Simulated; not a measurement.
**ScCd: what symmetry allows forces and stress to be**

```xyz
2
Lattice="3.4668 0.0754 -0.0083 0.0754 3.4668 0.0083 -0.0083 0.0083 3.6784" Properties=species:S:1:pos:R:3 pbc="T T T"
Sc    1.9446    1.9529    1.8392
Cd   -0.1776   -0.1776    0.0000
```

The calculation used DFT PBE, scalar-relativistic, plane waves, PAW.

Cutoff 420 eV; k points 10×10×10 on the computed 2-atom cell (Γ-centred); Gaussian smearing, width 0.10 eV; no spin polarisation.

This distorted cell has space group C2, with 2 operations.

Q: Without a calculation: in which directions can each atom feel a force?

A: A force must be left unchanged by every operation that keeps its atom in place, so it lies in the space that those operations leave fixed. Atoms that the group maps onto each other feel forces of one size.
```
atom site symmetry operations at the site equivalent to atom allowed force (Cartesian)
 Sc1              2                       2                   1   along (0.71, 0.71, 0.00)
 Cd2              2                       2                   2   along (0.71, 0.71, 0.00)
```

That leaves 2 independent force components of 6, tied by 1 condition that the forces sum to zero, so 1 remains. A relaxation in this cell that keeps the symmetry moves the atoms in these directions alone.

Q: And the stress tensor?

A: It must be invariant under the point group, which leaves 4 independent components: xx = yy. Further linear relations between components hold in this frame.

Q: Do the computed values obey this?

A: Yes. Forces (eV/Å):
```
Sc1 -1.246 -1.246  0.000
Cd2  1.246  1.246  0.000
```

Stress (GPa, compression positive, xx yy zz yz xz xy): 4.10 4.10 5.54 -0.23 0.23 1.98. The program imposes the same operations on density, forces and stress, so this confirms the analysis and is no independent test of the calculation.

Run time: the PBE single point behind this (2 atoms in its input) took 20 s (wall time) on one thread (processor not recorded). The program was a development build.
